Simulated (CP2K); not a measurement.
WC under changes of volume

One of the cells (10.542 Å³/atom); the others are scaled copies at fixed shape and fractional positions:

```
CELL_PARAMETERS angstrom
3.10092 0.00000 0.00000
1.55046 2.68548 0.00000
1.55046 0.89516 2.53189
ATOMIC_POSITIONS crystal
W 0.00000 0.00000 0.00000
C 0.50000 0.50000 0.50000
```

Measurements of this composition are mostly on another form, of space group No. 187.

```yaml
Program: CP2K 2026.2
Functional: LDA
Potentials_or_basis: GTH_POTENTIALS W GTH-PADE-q14, C GTH-PADE-q4; TZVP-MOLOPT-PBE-GTH basis
Density_cutoff: 6123 eV
k_mesh: 10 × 10 × 10
Occupations: fermi-dirac, width 0.01 eV
Spin: no spin polarisation
```

```csv
volume (Å³/atom),energy over the lowest point (meV/atom),pressure (GPa)
9.910,0.00,-87.0
10.120,122.91,-99.3
10.331,260.30,-109.3
10.542,409.44,-117.3
10.753,568.11,-123.3
10.964,?,?
11.175,900.59,-130.4
```

Problem. What does the run at 10.964 Å³/atom give?

Solution. Energy over the lowest point 733.07 meV/atom; pressure -127.5 GPa.

Worked out: A Birch-Murnaghan fit of order 3 (a polynomial in V^(-2/3)) to the other rows has no minimum within the range. It gives 732.10 meV/atom at 10.964 Å³/atom, against the run's 733.07, and -dE/dV = -126.6 GPa, against -127.5.

Energies are extrapolated to zero smearing.

Caveats: the basis of atomic orbitals isn't converged, which shifts pressures, moduli and gaps; the run breaks the cell's symmetry a little (some runs).

Run times: 7 timed runs behind this (LDA single point; inputs of 2 atoms) needed 2.6 to 3.8 min of wall time each (median 3.1 min), on one thread of Intel Xeon Platinum 8375C (Ice Lake). Launch command: `OMP_NUM_THREADS=1 cp2k.psmp -i wc_eos.inp -o wc_eos.out`. The hosts were shared, so the times are rough.
